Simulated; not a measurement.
Crystal: ZrTiN2.

```
Zr Ti N
1.0
     3.15874    0.00000    0.00000
     0.00000    3.15874    0.00000
     0.00000    0.00000    4.45966
Zr Ti N
1 1 2
Cartesian
  0.0000 0.0000 0.0000
  1.5794 1.5794 2.2298
  1.5794 1.5794 0.0000
  0.0000 0.0000 2.2298
```

The cell comes from a database or a generator and needn't be the stable form of this composition.

Below is the output of the program for this cell. Logs are shortened: lines on timing, memory, paths and dates and some standing lists are left out, and cuts for length are marked.

```text
Warning: RAYON_NUM_THREADS=2 ignored (pool sized by the plan → 2); use --threads N
Engine: dft, x86_64-unknown-linux-gnu
Pseudopotentials: kind: paw
Pseudopotential: Zr, paw, valence charge 12, recommended cutoff 420 eV (normal), Zr.paw
Pseudopotential: Ti, paw, valence charge 12, recommended cutoff 420 eV (normal), Ti.paw
Pseudopotential: N, paw, valence charge 5, recommended cutoff 420 eV (normal), N.paw
Functional definition: PBEsol
  exchange = pbesol_x
  correlation = pbesol_c
Crystal: 4 atoms, lattice volume = 44.497 Å³
Basis set: ecut = 420 eV, 855 PW (Γ), exchange–correlation on 48×48×60 points (8 copies of the dense FFT grid, shifted against one another)
Bands: 21, of which v1, the nominal top of the filled ones, is band 17 counted from 1 (16 counted from 0)
Symmetry: 16 space group operations
Space group: P4/mmm (ITA 123), of the structure as read, at distance tolerance 3.5e-5 Å
k-points: 60 of 384
Non-local potential: Zr, projectors of the file, l = 0: 3, l = 1: 2, l = 2: 2, l = 3: 2
Non-local potential: Ti, projectors of the file, l = 0: 3, l = 1: 2, l = 2: 3, l = 3: 1
Non-local potential: N, projectors of the file, l = 0: 2, l = 1: 2, l = 2: 1
PAW form: soft (Blöchl's): semilocal exchange-correlation on the pseudo side does not see the compensation charge
PAW frozen core: Zr, regenerated for the run's functional, and the local potential with it (the file was generated under x = pbe(κ = 0.804, μ = 0.2195149727645171), c = pbe(β = 0.06672455060314922))
PAW frozen core: Ti, regenerated for the run's functional, and the local potential with it (the file was generated under x = pbe(κ = 0.804, μ = 0.2195149727645171), c = pbe(β = 0.06672455060314922))
PAW frozen core: N, regenerated for the run's functional, and the local potential with it (the file was generated under x = pbe(κ = 0.804, μ = 0.2195149727645171), c = pbe(β = 0.06672455060314922))
PAW one-centre angular grid: Zr, 590 points (default); XC on 64 Gauss nodes
PAW one-centre angular grid: Ti, 590 points (default); XC on 64 Gauss nodes
PAW one-centre angular grid: N, 110 points (default); XC on 64 Gauss nodes
Initial density: superposition of atomic densities (neutral atoms: chi_scale 0, normalization atom), corrected by the library's trained network
Initial wavefunctions: pseudopotential atomic-orbital guess
Functional: x = pbesol(κ = 0.804, μ = 0.12345679012345678), c = pbesol(β = 0.046)
SCF iter   1: F=—  HF=-7366.819242 eV  |F-HF|=—  |Δ(HF+E_count)|=         —  Δρ=1.35e-2  dr2=9.07e-2  ethr=1.77e-3  ⟨swp⟩=4.6  Hψ=5318  notcnv=0
preconditioner: auto → Kerker (q_TF=auto, 2.609 Å⁻¹)  [metal: Δε(μ)=0.045 eV  Ē_g=8.237 eV  σ=0.050 eV  W_gap=0.21  n_scr=14 (ndim 8)  ℏωp=23.6 eV  f_vac=0.000  D(μ)=2.72/eV (n_scr^D=28)]
SCF iter   2: F=—  HF=-7366.799034 eV  |F-HF|=—  |Δ(HF+E_count)|=   2.02e-2  Δρ=4.18e-3  dr2=1.06e-2  ethr=2.67e-4  ⟨swp⟩=2.1  Hψ=2051  notcnv=0
SCF iter   3: F=—  HF=-7366.796816 eV  |F-HF|=—  |Δ(HF+E_count)|=   2.22e-3  Δρ=9.53e-4  dr2=4.50e-4  ethr=3.13e-5  ⟨swp⟩=2.0  Hψ=1893  notcnv=0
SCF iter   4: F=—  HF=-7366.796753 eV  |F-HF|=—  |Δ(HF+E_count)|=   6.32e-5  Δρ=1.51e-4  dr2=1.43e-5  ethr=1.32e-6  ⟨swp⟩=2.3  Hψ=1660  notcnv=0
SCF iter   5: F=—  HF=-7366.796771 eV  |F-HF|=—  |Δ(HF+E_count)|=   1.77e-5  Δρ=5.68e-5  dr2=1.51e-6  ethr=4.21e-8  ⟨swp⟩=2.2  Hψ=1779  notcnv=0
SCF iter   6: F=—  HF=-7366.796770 eV  |F-HF|=—  |Δ(HF+E_count)|=   3.77e-7  Δρ=1.31e-5  dr2=1.63e-7  ethr=4.44e-9  ⟨swp⟩=2.3  Hψ=1912  notcnv=0
SCF iter   7: F=-7366.796770 eV  HF=-7366.796770 eV  |F-HF|=1.85e-9  |Δ(HF+E_count)|=   2.66e-8  Δρ=3.14e-6  dr2=4.68e-9  ethr=2.94e-10  ⟨swp⟩=4.1  Hψ=3865  notcnv=0
SCF 1 converged in 7 iterations: F = -7366.796770 eV  dr2 = 4.68e-9
  greatest PAW one-centre occupation: 0.999 electrons in one spin orbital (limit 2), on the Ti atom at site 1 (counted from 0), in its partial waves of l = 0
SCF converged after 7 iterations
Free energy (F): -7366.796770 eV
Harris-Foulkes:  -7366.796770 eV  (|F-HF|=1.85e-9)
Internal energy: -7366.775362 eV  (E = F + TS)
E sigma→0 (E₀):  -7366.786066 eV
Entropy (-TS):   -0.021409 eV (-5.352 meV/atom)
Fermi energy:    16.636489 eV
--- Per-component energies (eV) ---
  E_band       = -137.066538
  E_kinetic    = 869.520081
  E_local      = -1468.353484  (includes V_loc(G=0)·N_el)
  E_nonlocal   = 177.734728
  E_hartree    = 520.090765
  E_xc         = -379.846802
  E_vxc        = -468.770256  (∫ρ·V_xc dr)
  E_paw        = -4165.456552  (= ΣΔE_a)
  E_vpaw       = -287.378315  (= ΣTr[D̂ρ^β])
  E_aug_tail   = 0.000335  (compensation charges beyond the density's cutoff)
  E_ewald      = -2920.825735
  E_core_change = 0.361302  (= ΣΔE_core)
  E_smearing   = -0.021409  (= −TS)
  E_closure    = 0.000000  (closes the sum)
  Σ components = -7366.796770   (vs F -7366.796770, Δ=0.00e0)
--- Forces (eV/Å), atoms counted from 1 ---
  atom   1  Zr     0.00000000     0.00000000     0.00000000
  atom   2  Ti     0.00000000     0.00000000     0.00000000
  atom   3  N      0.00000000     0.00000000     0.00000000
  atom   4  N     -0.00000000     0.00000000     0.00000000
  max |Σ_I F_I| component: 1.87e-29 eV/Å
--- Stress (GPa, compression-positive) ---
      -10.149173       0.000000       0.000000
        0.000000     -10.149173       0.000000
        0.000000       0.000000      -9.548618
  P = ⅓ Tr σ = -9.9490 GPa (-99.490 kbar)
--- Band table (eV; the first three rows and the last of 60) ---
  k-point 0: bands = ["-41.0113", "-32.4745", "-17.4017", "-17.3004", "-17.3004", "-10.7178", "-10.3693", "-10.3693", "0.3099", "1.2010", "11.6370", "13.5011", "13.5823", "13.5823", "14.3741", "14.3741", "14.4324", "16.1611", "16.1611", "16.1970", "17.3217"]
  k-point 1: bands = ["-41.0112", "-32.4746", "-17.4014", "-17.3001", "-17.3001", "-10.7475", "-10.3697", "-10.3697", "0.4760", "1.2893", "11.3199", "13.2940", "13.5282", "13.5282", "13.6341", "14.0691", "14.0691", "15.9569", "16.6665", "16.6665", "17.3587"]
  k-point 2: bands = ["-41.0110", "-32.4747", "-17.4010", "-17.2993", "-17.2993", "-10.8059", "-10.3705", "-10.3705", "0.8210", "1.4869", "10.7859", "11.7020", "13.4199", "13.4199", "13.6758", "13.6758", "14.0109", "15.3784", "17.4382", "17.5385", "17.5385"]
  k-point 59: bands = ["-40.9774", "-32.3417", "-17.4600", "-17.4600", "-17.3657", "-10.9753", "-10.9753", "-10.6631", "1.2352", "2.2492", "11.1150", "11.1150", "11.4047", "11.4307", "12.3739", "12.3739", "17.1811", "17.1811", "18.3083", "18.3083", "18.5616"]
```

**Question.** What input gives this log?

**Answer.** Single point with PBEsol, no spin polarisation. The files as run (others can give the same):

input.yaml
```yaml
crystal:
  lattice:
    - [3.158743, 0.0, 0.0]
    - [0.0, 3.158743, 0.0]
    - [0.0, 0.0, 4.459663]
  atoms:
    - { symbol: Zr, position: [0.0, 0.0, 0.0] }
    - { symbol: Ti, position: [0.5, 0.5, 0.5] }
    - { symbol: "N", position: [0.5, 0.5, 0.0] }
    - { symbol: "N", position: [0.0, 0.0, 0.5] }
hamiltonian:
  xc: pbesol
  pseudopotentials: { kind: paw }
kpoints:
  mp_grid: { grid: [8, 8, 6] }
scf:
  occupations: { method: fermi_dirac, width: 0.05 }
output:
  forces: true
  stress: true
  eigenvalues: true
```

Potentials or basis: built-in PAW.
The run is started by
```sh
$ dft run input.yaml --threads 2 --pin off --max-ram 5632MiB --backend cpu --events-out ev --progress --plain --runs-dir out
```

Caveat: the pressure holds a Pulay correction of +0.4 GPa for the finite cutoff; the PAW data sets come from PBE, with cores solved anew for the run's functional, which leaves a small shift of forces and pressure.
